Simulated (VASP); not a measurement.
# MgTe (P6_3mc) in VASP: further runs

Aim: see how the results for MgTe move with the level of theory and the settings. Levels: PBE, LDA, PBEsol. Tasks: relaxation of cell and atoms.

Everything below comes from runs of VASP 6.6.1. Logs are shortened: lines on timing, memory, paths and dates and some standing lists are left out, and cuts for length are marked.

## 1. Starting point

It takes space group P6_3mc (No. 186, hexagonal). Conventional cell: a = 4.520 Å, b = 4.520 Å, c = 7.330 Å, α = 90.00°, β = 90.00°, γ = 120.00°. Around Te (site symmetry 3m) lie 4 Mg at 2.74 to 2.82 Å. Mg (site symmetry 3m) has 4 Te at 2.74 to 2.82 Å as nearest neighbours.

## 2. Relaxation of cell and atoms, PBE

INCAR reads:

```
  ALGO = Normal
  EDIFF = 1E-6
  EDIFFG = -0.02
  ENCUT = 600
  GGA = PE
  IBRION = 2
  ISIF = 3
  ISMEAR = -1
  LASPH = True
  LCHARG = False
  LREAL = False
  LWAVE = False
  NELM = 60
  NSW = 40
  PREC = Accurate
  SIGMA = 0.05
```

KPOINTS reads:

```
k-points
0
Gamma
  7 7 4
```

POSCAR reads:

```
MgTe
1.0
    4.5200000000      0.0000000000      0.0000000000
   -2.2600000000      3.9144348251      0.0000000000
    0.0000000000      0.0000000000      7.3300000000
Te Mg
2 2
Direct
    0.6666666667      0.3333333333      0.8850000000
    0.3333333333      0.6666666667      0.3850000000
    0.6666666667      0.3333333333      0.5000000000
    0.3333333333      0.6666666667      0.0000000000
```

Potentials or basis: VASP PAW PBE potentials, release 64 (Te, Mg).

Command:

```
> cat potpaw_PBE.64/Te/POTCAR potpaw_PBE.64/Mg/POTCAR > POTCAR
> mpirun -np 1 vasp_std > vasp.out
```

OUTCAR:

```text
EDIFF = 1E-6
   EDIFFG = -0.02
   ENCUT = 600
   GGA = PE
   IBRION = 2
   ISIF = 3
   ISMEAR = -1
   LASPH = True
   LREAL = False
   NELM = 60
   NSW = 40
   PREC = Accurate

 ion  position               nearest neighbor table
   1  0.667  0.333  0.885-   4 2.74   4 2.74   4 2.74   3 2.82
   2  0.333  0.667  0.385-   3 2.74   3 2.74   3 2.74   4 2.82
   3  0.667  0.333  0.500-   2 2.74   2 2.74   2 2.74   1 2.82
   4  0.333  0.667  0.000-   1 2.74   1 2.74   1 2.74   2 2.82

  LATTYP: Found a hexagonal cell.
 ALAT       =     4.5200000000
 C/A-ratio  =     1.6216814159

  Lattice vectors:

 A1 = (   4.5200000000,   0.0000000000,   0.0000000000)
 A2 = (  -2.2600000000,   3.9144348251,   0.0000000000)
 A3 = (   0.0000000000,   0.0000000000,   7.3300000000)

Analysis of symmetry for initial positions (statically):
=====================================================================
 Subroutine PRICEL returns:
 Original cell was already a primitive cell.

 Routine SETGRP: Setting up the symmetry group for a
 hexagonal supercell.

 Subroutine GETGRP returns: Found 12 space group operations
 (whereof  6 operations were pure point group operations)
 out of a pool of 24 trial point group operations.

The static configuration has the point symmetry C_3v.
 The point group associated with its full space group is C_6v.

Analysis of symmetry for dynamics (positions and initial velocities):
=====================================================================
 Subroutine PRICEL returns:
 Original cell was already a primitive cell.

 Routine SETGRP: Setting up the symmetry group for a
 hexagonal supercell.

 Subroutine GETGRP returns: Found 12 space group operations
 (whereof  6 operations were pure point group operations)
 out of a pool of 24 trial point group operations.

The dynamic configuration has the point symmetry C_3v.
 The point group associated with its full space group is C_6v.

 Subroutine INISYM returns: Found 12 space group operations
 (whereof  6 operations are pure point group operations),
 and found     1 'primitive' translations

----------------------------------------------------------------------------------------

                                     Primitive cell

  volume of cell :     129.6915

  direct lattice vectors                    reciprocal lattice vectors
     4.520000000  0.000000000  0.000000000     0.221238938  0.127732360  0.000000000
    -2.260000000  3.914434825  0.000000000     0.000000000  0.255464721  0.000000000
     0.000000000  0.000000000  7.330000000     0.000000000  0.000000000  0.136425648

  length of vectors
     4.520000000  4.520000000  7.330000000     0.255464721  0.255464721  0.136425648

  position of ions in fractional coordinates (direct lattice)
     0.666666667  0.333333333  0.885000000
     0.333333333  0.666666667  0.385000000
     0.666666667  0.333333333  0.500000000
     0.333333333  0.666666667  0.000000000

  ion indices of the primitive-cell ions
   primitive index   ion index
                 1           1
                 2           2
                 3           3
                 4           4

----------------------------------------------------------------------------------------

 KPOINTS: k-points

Automatic generation of k-mesh.
 Grid dimensions read from file:
 generate k-points for:    7    7    4

 Generating k-lattice:

  Cartesian coordinates                     Fractional coordinates (reciprocal lattice)
     0.031605563  0.018247480  0.000000000     0.142857143  0.000000000  0.000000000
     0.000000000  0.036494960  0.000000000     0.000000000  0.142857143  0.000000000
     0.000000000  0.000000000  0.034106412     0.000000000  0.000000000  0.250000000

  Length of vectors
     0.036494960  0.036494960  0.034106412

  Shift w.r.t. Gamma in fractional coordinates (k-lattice)
     0.000000000  0.000000000  0.000000000

 Subroutine IBZKPT returns following result:
 ===========================================

 Found     24 irreducible k-points:

 Following reciprocal coordinates:
            Coordinates               Weight
  0.000000  0.000000  0.000000      1.000000
  0.142857  0.000000  0.000000      6.000000
  0.285714  0.000000  0.000000      6.000000
  0.428571  0.000000  0.000000      6.000000
  0.142857  0.142857  0.000000      6.000000
  0.285714  0.142857  0.000000     12.000000
[... 16 lines left out ...]
  0.428571  0.142857  0.500000      6.000000
  0.285714  0.285714  0.500000      6.000000
   k-points           NKPTS =     24   k-points in BZ     NKDIM =     24   number of bands    NBANDS=     12
   number of dos      NEDOS =    301   number of ions     NIONS =      4
   total plane-waves  NPLWV =  77760
   dimension x,y,z NGX =    36 NGY =   36 NGZ =   60
   dimension x,y,z NGXF=    72 NGYF=   72 NGZF=  120
   ions per type =               2   2
   NGX,Y,Z   is equivalent  to a cutoff of  13.24, 13.24, 13.61 a.u.
   NGXF,Y,Z  is equivalent  to a cutoff of  26.48, 26.48, 27.22 a.u.
 SYSTEM =  unknown system
   PREC   = accura    normal or accurate (medium, high low for compatibility)
   ISTART =      0    job   : 0-new  1-cont  2-samecut
   ICHARG =      2    charge: 1-file 2-atom 10-const
   ISPIN  =      1    spin polarized calculation?
   LNONCOLLINEAR =      F non collinear calculations
   LSORBIT =      F    spin-orbit coupling
   LASPH  =      T    aspherical Exc in radial PAW
   ENCUT  =  600.0 eV  44.10 Ry    6.64 a.u.   9.03  9.03 14.64*2*pi/ulx,y,z
   NELM   =     60;   NELMIN=  2; NELMDL= -5     # of ELM steps
   EDIFF  = 0.1E-05   stopping-criterion for ELM
   LREAL  =      F    real-space projection
   EDIFFG = -.2E-01   stopping-criterion for IOM
   NSW    =     40    number of steps for IOM
   IBRION =      2    ionic relax: 0-MD 1-quasi-New 2-CG
   NFREE  =      1    steps in history (QN), initial steepest desc. (CG)
   ISIF   =      3    stress and relaxation
   ISYM   =      2    0-nonsym 1-usesym 2-fastsym
   POTIM  = 0.5000    time-step for ionic-motion
   TEBEG  =    0.0;   TEEND  =   0.0 temperature during run
   PSTRESS=    0.0 pullay stress
   NELECT =      16.0000    total number of electrons
   NUPDOWN=      -1.0000    fix difference up-down
   EMIN   =  10.00;   EMAX   =-10.00  energy-range for DOS
   EFERMI =   0.00;   METHOD = LEGACY
   ISMEAR =    -1;   SIGMA  =   0.05  broadening in eV -4-tet -1-fermi 0-gaus
   EFERMI_NEDOS =   21; number of points for ismear=-14 and -15
   IALGO  =     38    algorithm
   IMIX   =      4    mixing-type and parameters
     AMIX     =   0.40;   BMIX     =  1.00
     AMIX_MAG =   1.60;   BMIX_MAG =  1.00
  volume/ion in A,a.u.               =      32.42       218.80
  Fermi-wavevector in a.u.,A,eV,Ry     =   0.814975  1.540080  9.036777  0.664184
  Thomas-Fermi vector in A             =   1.924979
   LORBIT       =      0    0 simple, 1 ext, 2 COOP (PROOUT), +10 PAW based schemes
   GGA     = PE    functional components
   LHFCALC =     F    Hartree Fock is set to
   AEXX    =    0.0000 exact exchange contribution
   IVDW    =     0    specifies the selected vdW correction
   LEPSILON=     F    determine dielectric tensor
   LRPA    =     F    only Hartree local field effects (RPA)
 conjugate gradient relaxation of ions
 non-spin polarized calculation
  energy-cutoff  :      600.00
  volume of cell :      129.69
 maximum number of plane-waves:      4363
   NGX = 19   NGY = 19   NGZ = 29

--------------------------------------- Ionic step        1  -------------------------------------------

 number of electron      16.0000000 magnetization

 Free energy of the ion-electron system (eV)
  ---------------------------------------------------
  ext. energy  EPLUGINS =         0.00000000
  ---------------------------------------------------
  free energy    TOTEN  =       -12.74034506 eV

  energy without entropy =      -12.74034506  energy(sigma->0) =      -12.74034506

------------------------ aborting loop because EDIFF is reached ----------------------------------------

  FORCE on cell =-STRESS in cart. coord.  units (eV):
  Direction    XX          YY          ZZ          XY          YZ          ZX
  --------------------------------------------------------------------------------------
  -------------------------------------------------------------------------------------
  Total        2.3171035      2.3171035      1.1998287      0.0000000      0.0000000      0.0000000
  in kB       28.6249371     28.6249371     14.8223940      0.0000000      0.0000000      0.0000000
  external PRESSURE =      24.0240894 kB  Pullay stress =       0.0000000 kB

 VOLUME and BASIS-vectors are now :
 -----------------------------------------------------------------------------
  energy-cutoff  :      600.00
  volume of cell :      129.69
      direct lattice vectors                 reciprocal lattice vectors
     4.520000000  0.000000000  0.000000000     0.221238938  0.127732360  0.000000000
    -2.260000000  3.914434825  0.000000000     0.000000000  0.255464721  0.000000000
     0.000000000  0.000000000  7.330000000     0.000000000  0.000000000  0.136425648
[... 191 lines left out ...]
 POSITION                                       TOTAL-FORCE (eV/Angst)
 -----------------------------------------------------------------------------------
      2.30909      1.33315      6.56835         0.000000     -0.000000      0.011564
     -0.00000      2.66630      2.84198        -0.000000      0.000000      0.011564
      2.30909      1.33315      3.75369        -0.000000      0.000000     -0.011564
     -0.00000      2.66630      0.02733         0.000000      0.000000     -0.011564
 -----------------------------------------------------------------------------------
    total drift:                               -0.000000     -0.000000      0.000018

  FREE ENERGIE OF THE ION-ELECTRON SYSTEM (eV)
  ---------------------------------------------------
  free  energy   TOTEN  =       -12.8109387380 eV

  energy  without entropy=      -12.8109387379  energy(sigma->0) =      -12.81093874

--------------------------------------- Ionic step        7  -------------------------------------------

 number of electron      15.9999999 magnetization

 Free energy of the ion-electron system (eV)
  ---------------------------------------------------
  ext. energy  EPLUGINS =         0.00000000
  ---------------------------------------------------
  free energy    TOTEN  =       -12.81165177 eV

  energy without entropy =      -12.81165177  energy(sigma->0) =      -12.81165177

 E-fermi :   2.7735     XC(G=0):  -7.7555

 val. band max:        1.7429824715   @ k =   0.0000   0.0000   0.0000
 cond. band min:       4.1065977704   @ k =   0.0000   0.0000   0.0000
 fundamental gap:      2.3636152989
 Fermi energy:         2.7734514001

 k-point     1 :       0.0000    0.0000    0.0000
  band No.  band energies     occupation
      1      -8.3894      2.00000
      2      -7.8195      2.00000
      3      -1.4129      2.00000
      4       1.2729      2.00000
      5       1.2729      2.00000
      6       1.7407      2.00000
      7       1.7407      2.00000
      8       1.7430      2.00000
      9       4.1066      0.00000
     10       4.6742      0.00000
     11       6.9957      0.00000
     12       6.9957      0.00000

 k-point     2 :       0.1429    0.0000    0.0000
  band No.  band energies     occupation
      1      -8.3074      2.00000
      2      -7.7748      2.00000
      3      -1.2910      2.00000
      4       0.6235      2.00000
      5       1.0065      2.00000
      6       1.1015      2.00000
      7       1.6524      2.00000
      8       1.6670      2.00000
      9       4.8415      0.00000
     10       5.2992      0.00000
     11       6.7057      0.00000
     12       7.2711      0.00000
[... 350 lines left out ...]
 POSITION                                       TOTAL-FORCE (eV/Angst)
 -----------------------------------------------------------------------------------
      2.30416      1.33031      6.60528        -0.000000     -0.000000      0.008151
     -0.00000      2.66062      2.85460         0.000000      0.000000      0.008151
      2.30416      1.33031      3.78410         0.000000     -0.000000     -0.008151
     -0.00000      2.66062      0.03342        -0.000000      0.000000     -0.008151
 -----------------------------------------------------------------------------------
    total drift:                               -0.000000     -0.000000      0.000901

  FREE ENERGIE OF THE ION-ELECTRON SYSTEM (eV)
  ---------------------------------------------------
  free  energy   TOTEN  =       -12.8116517666 eV

  energy  without entropy=      -12.8116517665  energy(sigma->0) =      -12.81165177

 reached required accuracy - stopping structural energy minimisation
```

Wall time 2.6 min (1 thread of Intel Xeon Platinum 8259CL at 2.50GHz (Skylake/Cascade Lake), shared host); peak memory 0.3 GiB.

What came out:

```yaml
Free_energy: -12.8117 eV
Relaxed_volume: 34.49 Å³/atom
Relaxed_cell: a = 4.608 Å, b = 4.608 Å, c = 7.501 Å, α = 90.00°, β = 90.00°, γ = 120.00°
Space_group_after_relaxing_to_0.05_Å: P6_3mc (No. 186)
Energy_gained_by_relaxing: 17.8 meV/atom
Ionic_steps: 7
Pressure_after_relaxing: 0.0 GPa
Largest_force_after_relaxing: 0.008 eV/Å
Band_gap_on_the_k_mesh: 2.36 eV, direct
```

Forces in eV/Å, atoms in the order of the input:
```
Te   0.000  0.000  0.008
Te   0.000  0.000  0.008
Mg   0.000  0.000 -0.008
Mg   0.000  0.000 -0.008
```

The path:
```
step  energy change (eV)  largest force (eV/Å)  pressure (GPa)  volume (Å³)
   1              0.0000                0.2351            2.40       129.69
   2             -0.0666                0.0600           -0.29       139.02
   3             -0.0675                0.0760           -0.04       137.99
   4             -0.0686                0.0546           -0.01       137.87
   5             -0.0699                0.0135            0.08       137.53
   6             -0.0706                0.0116            0.05       137.65
   7             -0.0713                0.0082           -0.04       137.96
```

Final structure:
```
Te Mg
1.0
     4.60832    0.00000    0.00000
    -2.30416    3.99092    0.00000
     0.00000    0.00000    7.50135
Te Mg
2 2
Direct
  0.66667 0.33333 0.88054
  0.33333 0.66667 0.38054
  0.66667 0.33333 0.50446
  0.33333 0.66667 0.00446
```

Caveat: spin-orbit coupling is left out, which moves the levels of the heavy elements. PBE usually gives volumes a little too large and moduli too small.

(Continued in part 2 of 2.)
